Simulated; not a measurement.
Structures of NiO₂: which is lowest?

Plane-wave DFT with scalar-relativistic PAW potentials, cutoff 420 eV, Γ-centred meshes chosen by cell and gap, Gaussian smearing with energies taken to zero width. Every cell was relaxed (cell and atoms) in a run of its own, within the symmetry of its start. Functional: PBEsol.

Relaxed structures (starts from databases or built by putting these elements on another compound's sites):
A. R-3m, 3 atoms in the computed cell, a = 2.783 Å, c = 20.939 Å; sites (symmetry × multiplicity) Ni -3m × 3, O 3m × 6; start: database
B. P6_3/mmc, 6 atoms in the computed cell, a = 2.783 Å, c = 10.843 Å; sites (symmetry × multiplicity) Ni -3m. × 2, O 3m. × 4; start: database
C. R-3m, 3 atoms in the computed cell, a = 2.785 Å, c = 14.568 Å; sites (symmetry × multiplicity) Ni -3m × 3, O 3m × 6; start: database
D. Fd-3m, 12 atoms in the computed cell, a = 7.861 Å; sites (symmetry × multiplicity) Ni .-3m × 16, O .3m × 32; start: database

Task: Rank them by energy. Could pressure change the order?

Result:
| structure | group | E − E(lowest) (meV/atom) | V (Å³/atom) | gap on mesh (eV) |
| --- | --- | --- | --- | --- |
| C | R-3m | 0.0 | 10.87 | 1.04 |
| B | P6_3/mmc | 1.0 | 12.12 | 1.16 |
| A | R-3m | 1.5 | 15.61 | 1.28 |
| D | Fd-3m | 7.9 | 10.12 | 1.16 |

C and B are level within the 2 meV/atom that separate runs leave open. D is denser by 0.75 Å³/atom, so pressure favours it: ΔE/ΔV, with ΔE in eV and 1 eV/Å³ = 160.2 GPa, gives about 1.7 GPa for equal enthalpy if both cells were rigid, a rough figure since the two compress differently. Without a dispersion term the weakly bound lowest cell is too large, so ΔV and this pressure are artefacts in part: a slight pressure closes the gap between layers first. Other structures may lie lower than all of these, and vibrations aren't counted.

Run times: 4 timed runs behind this (PBEsol cell relaxation; inputs of 3 to 12 atoms) took 40 s to 2.8 min of wall time each, on 1 to 2 threads of Arm Neoverse V2 or Intel Xeon at 2.5 GHz (Skylake/Cascade Lake). Launch command of the longest: `dft run input.yaml --threads 1 --pin off --max-ram 2560MiB --backend cpu --events-out ev --progress --plain --runs-dir out`. The hosts were shared, and the program was a development build.
